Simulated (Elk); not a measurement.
**RbCl in Elk: convergence with k mesh**

Crystal: RbCl.

```xyz
2
Lattice="3.9360 0.0000 0.0000 0.0000 3.9360 0.0000 0.0000 0.0000 3.9360" Properties=species:S:1:pos:R:3 pbc="T T T"
Rb    0.0000    0.0000    0.0000
Cl    1.9680    1.9680    1.9680
```

Measurements of this composition are mostly on another form, of space group No. 225.

```yaml
Program: Elk 11.2.3 (patched build)
Task: convergence study
Functional: PBE
Potentials_or_basis: APW+lo
rgkmax: 8
k_mesh: 1 × 1 × 1
Occupations: fermi-dirac, width 0.05 eV
Spin: no spin polarisation
```

These are the settings of the first run; the series varies k mesh, with any setting tied to it.

Hardware: 4 threads of Arm Neoverse V2, on a shared host.

Problem. The values tried are 1 × 1 × 1, 2 × 2 × 2, 4 × 4 × 4, 5 × 5 × 5, 6 × 6 × 6, 7 × 7 × 7, 8 × 8 × 8, 10 × 10 × 10, loosest first. From which on does the gap on the mesh stay within 0.01 eV of the tightest run that finished?

Solution. From 8 × 8 × 8 on.

```tsv
k mesh	energy less the tightest run, at zero smearing (meV/atom)	gap on the mesh (eV)	SCF cycles	CPU time (s)	peak memory (GiB)
1 × 1 × 1	1996.00	4.414	17	4.4	0.11
2 × 2 × 2	78.84	4.911	17	6	0.12
4 × 4 × 4	0.54	4.983	17	9.1	0.13
5 × 5 × 5	0.09	5.021	17	9.1	0.12
6 × 6 × 6	0.12	4.984	17	14	0.13
7 × 7 × 7	0.01	5.004	17	14	0.12
8 × 8 × 8	0.02	4.984	17	22	0.14
10 × 10 × 10	0.00	4.984	17	33	0.13
```

Against the tightest run, the energy stays within 1 meV/atom from 4 × 4 × 4 on. Meshes of other sizes hit other points, so gaps and Fermi surfaces needn't settle smoothly. The tightest run that finished is the yardstick and may itself not be fully converged.
